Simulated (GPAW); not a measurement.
# InAs (F-43m) in GPAW: a series of runs

Aim: see how the results for InAs move with the level of theory and the settings. Levels: PBEsol, r4SCAN, LDA. Tasks: band structure, equation of state.

Everything below comes from runs of GPAW 26.7.0. Logs are shortened: lines on timing, memory, paths and dates and some standing lists are left out, and cuts for length are marked. The log counts tension as positive stress, the text compression.

**What was measured.**

A printed reference work, data compilation reports, for a bulk crystal of InAs at 4.2 K: band gap 0.418 eV (direct).

How close the calculation comes is told below.

### Step 1. Starting point

The structure is cubic, space group F-43m (No. 216). The conventional cell has a = 6.036 Å, b = 6.036 Å, c = 6.036 Å, α = 90.00°, β = 90.00°, γ = 90.00°. Around In (site symmetry -43m) lie 4 As at 2.61 Å. Around As (site symmetry -43m) lie 4 In at 2.61 Å.

### Step 2. Band structure, PBEsol

File run.py:

```python
from ase import Atoms
from ase.dft.bandgap import bandgap
from ase.io import write
from ase.units import GPa
from gpaw import GPAW, PW, setup_paths

setup_paths.insert(0, '.')

atoms = Atoms(['In', 'As'],
              cell=[[0.0, 3.018, 3.018],
                    [3.018, 0.0, 3.018],
                    [3.018, 3.018, 0.0]],
              scaled_positions=[[0.0, 0.0, 0.0],
                                [0.75, 0.75, 0.75]],
              pbc=True)

calc = GPAW(mode=PW(600),
            xc='PBEsol',
            kpts={'size': (8, 8, 8), 'gamma': True},
            occupations={'name': 'fermi-dirac', 'width': 0.05},
            nbands=18,
            convergence={'density': 1e-05, 'energy': 1e-05},
            maxiter=150,
            txt='gpaw.txt')
atoms.calc = calc
energy = atoms.get_potential_energy()
forces = atoms.get_forces()
stress = atoms.get_stress()
calc.write('gs.gpw')
write('result.traj', atoms)
print(f'Energy: {energy:.6f} eV')
print('Forces (eV/A):')
print(forces.round(4))
print('Stress (GPa):', (stress / GPa).round(3))
print('Fermi level:', round(calc.get_fermi_level(), 4), 'eV')
print(f'Gap: {bandgap(calc)[0]:.4f} eV, direct: {bandgap(calc, direct=True)[0]:.4f} eV')

path = atoms.cell.bandpath('GXWKGLUWLK,UX', npoints=100, eps=1e-4)
bs_calc = calc.fixed_density(kpts=path, symmetry='off', nbands=30,
                             convergence={'bands': 'CBM+6.0', 'eigenstates': 1e-6}, txt='bands.txt')
bs = bs_calc.band_structure()
bs.write('bs.json')
print(f'Gap on the path: {bandgap(bs_calc)[0]:.4f} eV')
```

Potentials or basis: PAW data sets generated in the run's folder for this functional, pw.

The run is started by

```bash
gpaw-setup -f PBEsol As In
OMP_NUM_THREADS=1 python run.py
```

gpaw.txt:

```text
__  _  _
 | _ |_)|_||  |
 |__||  | ||/\| - 26.7.0

Input parameters:
  mode=PW(ecut=600.0),
  convergence={'density': 1e-05, 'energy': 1e-05},
  kpts=MonkhorstPack(size=(8, 8, 8), gamma=True),
  maxiter=150,
  nbands=18,
  occupations=Occupations(name='fermi-dirac', width=0.05),
  xc=XC(name='PBEsol')

Diagonalizing LCAO Hamiltonian
Converting LCAO to pw mode

                     As

       In

Atoms  # Å, Bohr magnetons
|   | symbol |        x |        y |        z |    initial magnetic moments |
|---|--------|----------|----------|----------|-----------------------------|
| 0 |     In | 0.000000 | 0.000000 | 0.000000 | ( 0.0000,  0.0000,  0.0000) |
| 1 |     As | 4.527000 | 4.527000 | 4.527000 | ( 0.0000,  0.0000,  0.0000) |

Unit cell  # Å
| periodic |        x |        y |        z |  lengths |    angles |
|----------|----------|----------|----------|----------|-----------|
|      yes | 0.000000 | 3.018000 | 3.018000 | 4.268097 | 60.000000 |
|      yes | 3.018000 | 0.000000 | 3.018000 | 4.268097 | 60.000000 |
|      yes | 3.018000 | 3.018000 | 0.000000 | 4.268097 | 60.000000 |

Number of symmetries: 24
Symmetry operations  # r_c * U_cc + t_c -> r_c
|    | kind |            matrix            |
|----|------|------------------------------|
|  0 |  E   |  1, 0, 0,  0, 1, 0,  0, 0, 1 |
|  1 |  σ   |  1, 0, 0,  0, 0, 1,  0, 1, 0 |
|  2 |  σ   |  1, 0,-1,  0, 1,-1,  0, 0,-1 |
|  3 |  C3  |  1, 0,-1,  0, 0,-1,  0, 1,-1 |
|  4 |  C3  |  1,-1, 0,  0,-1, 1,  0,-1, 0 |
|  5 |  σ   |  1,-1, 0,  0,-1, 0,  0,-1, 1 |
|  6 |  σ   |  0, 1, 0,  1, 0, 0,  0, 0, 1 |
|  7 |  C3  |  0, 1, 0,  0, 0, 1,  1, 0, 0 |
|  8 |  C2  |  0, 1,-1,  1, 0,-1,  0, 0,-1 |
|  9 |  S4  |  0, 1,-1,  0, 0,-1,  1, 0,-1 |
| 10 |  C3  |  0, 0, 1,  1, 0, 0,  0, 1, 0 |
| 11 |  σ   |  0, 0, 1,  0, 1, 0,  1, 0, 0 |
| 12 |  S4  |  0, 0,-1,  1, 0,-1,  0, 1,-1 |
| 13 |  C3  |  0, 0,-1,  0, 1,-1,  1, 0,-1 |
| 14 |  S4  |  0,-1, 1,  1,-1, 0,  0,-1, 0 |
| 15 |  C2  |  0,-1, 1,  0,-1, 0,  1,-1, 0 |
| 16 |  C3  |  0,-1, 0,  1,-1, 0,  0,-1, 1 |
| 17 |  S4  |  0,-1, 0,  0,-1, 1,  1,-1, 0 |
| 18 |  S4  | -1, 1, 0, -1, 0, 1, -1, 0, 0 |
| 19 |  C3  | -1, 1, 0, -1, 0, 0, -1, 0, 1 |
| 20 |  C3  | -1, 0, 1, -1, 1, 0, -1, 0, 0 |
| 21 |  S4  | -1, 0, 1, -1, 0, 0, -1, 1, 0 |
| 22 |  σ   | -1, 0, 0, -1, 1, 0, -1, 0, 1 |
| 23 |  C2  | -1, 0, 0, -1, 0, 1, -1, 1, 0 |

BZ-sampling:
  Number of BZ points: 512
  Number of IBZ points: 29

  Monkhorst-Pack size: [8, 8, 8]
  Monkhorst-Pack shift: [0.0625, 0.0625, 0.0625]

K-points  # in reciprocal-cell coordinates
|     |                                coordinates |     weight |
|-----|--------------------------------------------|------------|
|   0 | (  0.00000000,   0.00000000,   0.00000000) | 0.00195312 |
|   1 | (  0.12500000,   0.12500000,   0.00000000) | 0.01171875 |
|   2 | (  0.12500000,   0.12500000,   0.12500000) | 0.01562500 |
|   3 | (  0.25000000,   0.12500000,   0.12500000) | 0.02343750 |
|   4 | (  0.25000000,   0.25000000,   0.00000000) | 0.01171875 |
|   5 | (  0.25000000,   0.25000000,   0.12500000) | 0.04687500 |
|   6 | (  0.25000000,   0.25000000,   0.25000000) | 0.01562500 |
|   7 | (  0.37500000,   0.25000000,  -0.37500000) | 0.04687500 |
|   8 | (  0.37500000,   0.25000000,   0.12500000) | 0.04687500 |
|   9 | (  0.37500000,   0.25000000,   0.25000000) | 0.04687500 |
| ... |                                            |            |
|  28 | (  0.50000000,   0.50000000,   0.50000000) | 0.00781250 |

Plane wave coefficients: 1856
Cutoff: 600.0 eV

Spin-components: 1 (collinear spins)
Bands:           18
Projectors:      11
Spin-degeneracy: 2
Datatype:        complex128

Parallelization:
  kpt:    1
  domain: 1
  band:   1

Density:
  Valence electrons: 18.0
  Components: 1
  Grid points: [25 25 25]
  Charge: 0.0  # |e|

Potential:
  Grid points: [25 25 25]

species:
  In:
    name:    Indium
    Z:       49.0
    valence: 13
    core:    36
    charge:  0.0  # [|e|]
    compensation charges:
      type: gauss
      rc: 0.36  # [Å]
      lmax: 2
    cutoffs:
      filter: 2.09  # [Å]
      core: 2.48  # [Å]
    projectors
    | kind |    occ | energy [eV] | rcut [Å] |
    |------|--------|-------------|----------|
    |   5s |  2.000 |      -8.248 |    1.185 |
    |   5p |  1.000 |      -2.521 |    1.244 |
    |   4d | 10.000 |     -18.596 |    1.148 |
    |    s |        |      18.964 |    1.185 |
    |    p |        |      24.691 |    1.244 |
    |    d |        |       8.615 |    1.148 |

    Using partial waves for In as LCAO basis

  As:
    name:    Arsenic
    Z:       33.0
    valence: 5
    core:    28
    charge:  0.0  # [|e|]
    compensation charges:
      type: gauss
      rc: 0.33  # [Å]
      lmax: 2
    cutoffs:
      filter: 1.87  # [Å]
      core: 2.96  # [Å]
    projectors
    | kind |    occ | energy [eV] | rcut [Å] |
    |------|--------|-------------|----------|
    |   4s |  2.000 |     -14.495 |    1.058 |
    |   4p |  3.000 |      -5.197 |    1.058 |
    |    s |        |      12.716 |    1.058 |
    |    p |        |      22.014 |    1.058 |
    |    d |        |       0.000 |    1.058 |

    Using partial waves for As as LCAO basis

Reference energy: -221362.052302  # eV

eigensolver:
  PPCG
  Converge bands: occupied
  niter=2

density mixing:
  MSR1-Mixer
  Pratt-step length: 0.05
  Maximum mixing coefficient: 0.75
  Old densities: 10
  SVD Regularization: 0.005
  Good broyden scale: 1.0
  Trust region scale: 1.0
  Backstep threshold: 4.0
  History deletion threshold: 6.0
  Fourier metric: weight=20.0, sigma=0.015

occupation numbers:
  Fermi-Dirac:
    width: 0.0500  # eV

poisson solver:
  ecut: 4800.0  # eV

xc functional:
  name: PBEsol with 2 nearest neighbor stencil

convergence criteria:
- Maximum integral of absolute [dens]ity change: 1e-05 electrons / valence electron
- Maximum [total energy] change in last 3 cyles: 1e-05 eV / valence electron
- Maximum integral of absolute [eigenst]ate change: 4e-08 eV^2 / valence electron
maximum number of iterations: 150

SCF iterations
|iter     | |      energy | eigst |  dens |
|---------|-|-------------|-------|-------|
|iter:   1| |   -8.940564 | -0.34 |       |
|iter:   2| |   -8.896763 | -2.36 | -1.19 |
|iter:   3| |   -8.717573 | -1.99 | -1.23 |
|iter:   4| |   -8.716189 | -3.40 | -1.82 |
|iter:   5| |   -8.716028 | -4.23 | -2.37 |
|iter:   6| |   -8.716050c| -5.71 | -3.16 |
|iter:   7| |   -8.716053c| -6.60 | -3.62 |
|iter:   8| |   -8.716053c| -8.30c| -4.64 |
|iter:   9| |   -8.716053c| -8.53c| -5.34c|

Converged in 9 steps
Energy contributions relative to reference atoms: (reference = -221362.052302)

Energy contributions:
  Kinetic:          24.361654
  Coulomb:         -22.481368
  Zero:              0.130980
  External:          0.000000
  Xc:              -10.727053
  Entropy:          -0.000532
  Spinorbit:         0.000000
  ----------------------------
  Free energy:      -8.716319
  Extrapolated:     -8.716053

dipole moment: (-17.152637, -17.152637, -17.152637)  # |e|*Ang

Fermi level: 4.815
Eigenvalues  # (at kpt = [0.000, 0.000, 0.000])
| band index |      eig [eV] | occ [0-2] |
|------------|---------------|-----------|
|          0 |        -9.496 |     2.000 |
|        ... |               |           |
|          2 |        -9.496 |     2.000 |
|          3 |        -9.365 |     2.000 |
|          4 |        -9.365 |     2.000 |
|          5 |        -7.156 |     2.000 |
|          6 |         4.517 |     1.995 |
|          7 |         4.768 |     1.435 |
[... 8 lines left out ...]
|         16 |        15.142 |     0.000 |
|         17 |        15.142 |     0.000 |

No gap
No difference between direct/indirect transitions

Forces  # eV/Ang
|        x |        y |        z |
|----------|----------|----------|
|  0.00000 |  0.00000 |  0.00000 |  # In   0
| -0.00000 | -0.00000 | -0.00000 |  # As   1

Stress tensor  # eV/Ang^3
|         x |         y |         z |
|-----------|-----------|-----------|
| -0.008162 | -0.000000 | -0.000000 |
| -0.000000 | -0.008162 |  0.000000 |
| -0.000000 |  0.000000 | -0.008162 |

# Writing to gs.gpw (mode='')
```

Wall time 53 s (1 thread of Arm Neoverse V2, shared host); peak memory 0.31 GiB.

What came out:

```yaml
Free_energy: -8.7163 eV
Pressure: 1.3 GPa
Band_gap_along_the_path: none (metal or under the smearing width)
```

Levels at the corners of the path, in eV from the Fermi level:
```tsv
point	band 7	band 8	band 9	band 10	band 11	band 12
Γ	-0.30	-0.05	-0.05	-0.05	3.80	3.80
X	-5.95	-2.42	-2.42	1.38	1.94	9.07
W	-5.80	-3.06	-2.99	4.16	4.17	4.89
K	-5.81	-3.39	-2.04	1.98	4.18	7.20
Γ	-0.30	-0.05	-0.05	-0.05	3.80	3.80
L	-5.89	-1.06	-1.06	0.84	4.58	4.58
U	-5.81	-3.39	-2.04	1.98	4.18	7.20
W	-5.80	-3.06	-2.99	4.16	4.17	4.89
L	-5.89	-1.06	-1.06	0.84	4.58	4.58
K	-5.81	-3.39	-2.04	1.98	4.18	7.20
U	-5.81	-3.39	-2.04	1.98	4.18	7.20
X	-5.95	-2.42	-2.42	1.38	1.94	9.07
```

Caveat: spin-orbit coupling is left out, which moves the levels of the heavy elements.

### Step 3. Band structure, PBEsol, spin-orbit coupling, no magnetisation

Edit run.py of step 2 so:

```diff
@@ -1 +1,2 @@
+import numpy as np
 from ase import Atoms
@@ -5,2 +6,3 @@
 from gpaw import GPAW, PW, setup_paths
+from gpaw.spinorbit import soc_eigenstates
 
@@ -43 +45,7 @@
 print(f'Gap on the path: {bandgap(bs_calc)[0]:.4f} eV')
+
+soc = soc_eigenstates(bs_calc, theta=0, phi=0)
+np.savetxt('soc_bands.dat', soc.eigenvalues(), fmt='%.4f')
+mesh = soc_eigenstates('gs.gpw', theta=0, phi=0)
+np.savetxt('soc_mesh.dat', mesh.eigenvalues(), fmt='%.4f')
+print('Fermi level with spin-orbit coupling:', round(mesh.fermi_level, 4), 'eV')
```

Potentials or basis: PAW data sets generated in the run's folder for this functional, pw.

The run is started by

```bash
gpaw-setup -f PBEsol As In
OMP_NUM_THREADS=1 python run.py
```

gpaw.txt:

```text
__  _  _
 | _ |_)|_||  |
 |__||  | ||/\| - 26.7.0

Input parameters:
  mode=PW(ecut=600.0),
  convergence={'density': 1e-05, 'energy': 1e-05},
  kpts=MonkhorstPack(size=(8, 8, 8), gamma=True),
  maxiter=150,
  nbands=18,
  occupations=Occupations(name='fermi-dirac', width=0.05),
  xc=XC(name='PBEsol')

Diagonalizing LCAO Hamiltonian
Converting LCAO to pw mode

                     As

       In

Atoms  # Å, Bohr magnetons
|   | symbol |        x |        y |        z |    initial magnetic moments |
|---|--------|----------|----------|----------|-----------------------------|
| 0 |     In | 0.000000 | 0.000000 | 0.000000 | ( 0.0000,  0.0000,  0.0000) |
| 1 |     As | 4.527000 | 4.527000 | 4.527000 | ( 0.0000,  0.0000,  0.0000) |

Unit cell  # Å
| periodic |        x |        y |        z |  lengths |    angles |
|----------|----------|----------|----------|----------|-----------|
|      yes | 0.000000 | 3.018000 | 3.018000 | 4.268097 | 60.000000 |
|      yes | 3.018000 | 0.000000 | 3.018000 | 4.268097 | 60.000000 |
|      yes | 3.018000 | 3.018000 | 0.000000 | 4.268097 | 60.000000 |

Number of symmetries: 24
Symmetry operations  # r_c * U_cc + t_c -> r_c
|    | kind |            matrix            |
|----|------|------------------------------|
|  0 |  E   |  1, 0, 0,  0, 1, 0,  0, 0, 1 |
|  1 |  σ   |  1, 0, 0,  0, 0, 1,  0, 1, 0 |
|  2 |  σ   |  1, 0,-1,  0, 1,-1,  0, 0,-1 |
|  3 |  C3  |  1, 0,-1,  0, 0,-1,  0, 1,-1 |
|  4 |  C3  |  1,-1, 0,  0,-1, 1,  0,-1, 0 |
|  5 |  σ   |  1,-1, 0,  0,-1, 0,  0,-1, 1 |
|  6 |  σ   |  0, 1, 0,  1, 0, 0,  0, 0, 1 |
|  7 |  C3  |  0, 1, 0,  0, 0, 1,  1, 0, 0 |
[... 141 lines left out ...]

convergence criteria:
- Maximum integral of absolute [dens]ity change: 1e-05 electrons / valence electron
- Maximum [total energy] change in last 3 cyles: 1e-05 eV / valence electron
- Maximum integral of absolute [eigenst]ate change: 4e-08 eV^2 / valence electron
maximum number of iterations: 150

SCF iterations
|iter     | |      energy | eigst |  dens |
|---------|-|-------------|-------|-------|
|iter:   1| |   -8.940564 | -0.34 |       |
|iter:   2| |   -8.896763 | -2.36 | -1.19 |
|iter:   3| |   -8.717573 | -1.99 | -1.23 |
|iter:   4| |   -8.716189 | -3.40 | -1.82 |
|iter:   5| |   -8.716028 | -4.23 | -2.37 |
|iter:   6| |   -8.716050c| -5.71 | -3.16 |
|iter:   7| |   -8.716053c| -6.60 | -3.62 |
|iter:   8| |   -8.716053c| -8.30c| -4.64 |
|iter:   9| |   -8.716053c| -8.53c| -5.34c|

Converged in 9 steps
Energy contributions relative to reference atoms: (reference = -221362.052302)

Energy contributions:
  Kinetic:          24.361654
  Coulomb:         -22.481368
  Zero:              0.130980
  External:          0.000000
  Xc:              -10.727053
  Entropy:          -0.000532
  Spinorbit:         0.000000
  ----------------------------
  Free energy:      -8.716319
  Extrapolated:     -8.716053

dipole moment: (-17.152637, -17.152637, -17.152637)  # |e|*Ang

Fermi level: 4.815
Eigenvalues  # (at kpt = [0.000, 0.000, 0.000])
| band index |      eig [eV] | occ [0-2] |
|------------|---------------|-----------|
|          0 |        -9.496 |     2.000 |
|        ... |               |           |
|          2 |        -9.496 |     2.000 |
|          3 |        -9.365 |     2.000 |
|          4 |        -9.365 |     2.000 |
|          5 |        -7.156 |     2.000 |
|          6 |         4.517 |     1.995 |
|          7 |         4.768 |     1.435 |
[... 8 lines left out ...]
|         16 |        15.142 |     0.000 |
|         17 |        15.142 |     0.000 |

No gap
No difference between direct/indirect transitions

Forces  # eV/Ang
|        x |        y |        z |
|----------|----------|----------|
|  0.00000 |  0.00000 |  0.00000 |  # In   0
| -0.00000 | -0.00000 | -0.00000 |  # As   1

Stress tensor  # eV/Ang^3
|         x |         y |         z |
|-----------|-----------|-----------|
| -0.008162 | -0.000000 | -0.000000 |
| -0.000000 | -0.008162 |  0.000000 |
| -0.000000 |  0.000000 | -0.008162 |

# Writing to gs.gpw (mode='')
```

bands.txt:

```text
Diagonalizing LCAO Hamiltonian
Converting LCAO to pw mode
convergence criteria:
- Maximum integral of absolute [eigenst]ate change: 1e-06 eV^2 / valence electron
maximum number of iterations: 150

SCF iterations
|iter     | |      energy | eigst |  dens |
|---------|-|-------------|-------|-------|
|iter:   1| |             | +0.31 |       |
[... 105 lines left out ...]
         [0.375     , 0.375     , 0.75      ],
         [0.625     , 0.25      , 0.625     ],
         [0.60416667, 0.20833333, 0.60416667],
         [0.58333333, 0.16666667, 0.58333333],
         [0.5625    , 0.125     , 0.5625    ],
         [0.54166667, 0.08333333, 0.54166667],
         [0.52083333, 0.04166667, 0.52083333],
         [0.5       , 0.        , 0.5       ]])),
  maxiter=150,
  nbands=30,
  occupations=Occupations(name='fermi-dirac', width=0.05),
  symmetry=Symmetry(point_group=False, time_reversal=False),
  xc=XC(name='PBEsol')
```

Run time: 54 s. Hardware: 1 thread of Arm Neoverse V2, shared host; peak memory 0.36 GiB.

Results:

```yaml
Free_energy: -8.7163 eV
Pressure: 1.3 GPa
Band_gap_along_the_path: none (metal or under the smearing width)
```

Levels at the corners of the path, in eV from the Fermi level:
```
point  band 15  band 16  band 17  band 18  band 19  band 20  band 21  band 22
    Γ    -0.38    -0.38    -0.01    -0.01    -0.01    -0.01     3.36     3.36
    X    -2.52    -2.52    -2.51    -2.51     1.30     1.30     1.86     1.86
    W    -3.21    -3.15    -3.10    -3.01     3.95     4.08     4.13     4.15
    K    -3.50    -3.48    -2.13    -2.13     1.88     1.89     4.07     4.12
    Γ    -0.38    -0.38    -0.01    -0.01    -0.01    -0.01     3.36     3.36
    L    -1.29    -1.29    -1.02    -1.02     0.75     0.75     4.38     4.38
    U    -3.50    -3.48    -2.13    -2.13     1.88     1.89     4.07     4.12
    W    -3.21    -3.15    -3.10    -3.01     3.95     4.08     4.13     4.15
    L    -1.29    -1.29    -1.02    -1.02     0.75     0.75     4.38     4.38
    K    -3.50    -3.48    -2.13    -2.13     1.88     1.89     4.07     4.12
    U    -3.50    -3.48    -2.13    -2.13     1.88     1.89     4.07     4.12
    X    -2.52    -2.52    -2.51    -2.51     1.30     1.30     1.86     1.86
```

Caveat: spin-orbit coupling was added after a scalar SCF, so levels and gaps hold it while energy, forces, pressure and moments don't; this program's spin-orbit splittings come out too wide for heavy elements.

### Step 4. Equation of state, r4SCAN

File run.py:

```python
from ase.eos import EquationOfState
from ase.io import Trajectory, read
from ase.units import GPa
from gpaw import GPAW, PW

atoms = read('InAs.xyz')

traj = Trajectory('eos.traj', 'w')
volumes, energies = [], []
for x in [0.94, 0.96, 0.98, 1.0, 1.02, 1.04, 1.06]:
    a = atoms.copy()
    a.set_cell(atoms.cell * x**(1 / 3), scale_atoms=True)
    calc = GPAW(mode=PW(600),
                xc='MGGA_X_R4SCAN+MGGA_C_R2SCAN',
                kpts={'size': (6, 6, 6), 'gamma': True},
                occupations={'name': 'fermi-dirac', 'width': 0.05},
                nbands=18,
                convergence={'density': 1e-05, 'energy': 1e-05},
                maxiter=150,
                txt=f'eos-{x:.2f}.txt')
    a.calc = calc
    energies.append(a.get_potential_energy(force_consistent=True))
    volumes.append(a.get_volume())
    p = -a.get_stress()[:3].mean() / GPa
    calc.write(f'eos-{x:.2f}.gpw')
    traj.write(a)
    print(f'{x:.2f} {volumes[-1]:10.4f} A^3 {energies[-1]:14.6f} eV {p:9.3f} GPa', flush=True)

v0, e0, B = EquationOfState(volumes, energies, eos='birchmurnaghan').fit()
print(f'V0 = {v0:.4f} A^3, E0 = {e0:.6f} eV, B0 = {B / GPa:.2f} GPa')
```

File InAs.xyz:

```xyz
2
Lattice="0.0000000000 3.0180000000 3.0180000000 3.0180000000 0.0000000000 3.0180000000 3.0180000000 3.0180000000 0.0000000000" Properties=species:S:1:pos:R:3 pbc="T T T"
In     0.0000000000      0.0000000000      0.0000000000
As     4.5270000000      4.5270000000      4.5270000000
```

Potentials or basis: GPAW PAW data sets (gpaw-data 1.2.1), pw.

The run is started by

```bash
OMP_NUM_THREADS=1 python run.py
```

Run time: 2 min. Hardware: 1 thread of Intel Xeon 6975P-C (Granite Rapids), shared host; peak memory 0.74 GiB.

It converged, with:

```
Equilibrium volume : 28.27 Å³/atom (rough: see the caveat)
Bulk modulus       : 58 GPa (rough)
```

Energy against volume, from the lowest point:
```tsv
volume (Å³/atom)	energy (meV/atom)
25.840	43.58
26.389	24.94
26.939	11.96
27.489	3.66
28.039	0.00
28.588	0.41
29.138	4.26
```

Caveat: the PAW data sets were made with another functional, which shifts forces and pressure a little.

(Continued in part 2 of 2.)
